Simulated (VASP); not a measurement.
Set up this calculation in VASP 6.6.1, as the native input.

```
Task                   : single point
Functional             : r2SCAN
Potentials or basis    : VASP PAW PBE potentials, release 64 (Ti_sv, Ru_pv)
Cutoff                 : 520 eV
k mesh                 : 6 × 6 × 6
Occupations            : gaussian, width 0.1 eV
Spin                   : no spin polarisation
Dipole correction      : no
Further INCAR settings : ALGO = Normal; EDIFF = 1e-07; NBANDS = 20
```

Crystal: TiRu.

```
CELL_PARAMETERS angstrom
3.12591 0.00000 0.00000
0.00000 3.12591 0.00000
0.00000 0.00000 3.12591
ATOMIC_POSITIONS crystal
Ti 0.00000 0.00000 0.00000
Ru 0.50000 0.50000 0.50000
```

The cell isn't the ideal one: Hf -> Ti on all its sites, cell and atoms relaxed.

One way to write it, as run:

POSCAR

```
TiRu
1.0
    3.1259074707      0.0000000000      0.0000000000
    0.0000000000      3.1259074707      0.0000000000
    0.0000000000      0.0000000000      3.1259074707
Ti Ru
1 1
Direct
    0.0000000000      0.0000000000      0.0000000000
    0.5000000000      0.5000000000      0.5000000000
```

INCAR.step1

```
PREC = Accurate
ENCUT = 520
ISMEAR = 0
SIGMA = 0.1
LREAL = False
LASPH = True
NELM = 100
NBANDS = 20
GGA = PE
ALGO = Normal
EDIFF = 1E-4
LWAVE = True
LCHARG = False
```

INCAR.step2

```
PREC = Accurate
ENCUT = 520
EDIFF = 1E-7
ISMEAR = 0
SIGMA = 0.1
LREAL = False
LASPH = True
NELM = 100
ALGO = Normal
ISIF = 2
LWAVE = False
LCHARG = False
METAGGA = R2SCAN
LMIXTAU = True
NBANDS = 20
ISTART = 1
```

KPOINTS

```
regular mesh
0
Gamma
  6 6 6
```

Potentials or basis: VASP PAW PBE potentials, release 64 (Ti_sv, Ru_pv).

The run is started by

```console
$ cat potpaw_PBE.64/Ti_sv/POTCAR potpaw_PBE.64/Ru_pv/POTCAR > POTCAR
$ cp INCAR.step1 INCAR
$ mpirun -np 1 vasp_std > vasp.out
$ cp INCAR.step2 INCAR
$ mpirun -np 1 vasp_std > vasp.out
```

Results of the run:

```yaml
Pressure: -10.7 GPa
Band_gap_on_the_k_mesh: none (metal or under the smearing width)
```

Caveat: the PAW data sets were made with another functional, which shifts forces and pressure a little.

Wall time 28 s on 1 thread of Intel(R) Xeon(R) 6975P-C (Granite Rapids), on a shared host, peak memory 0.14 GiB.
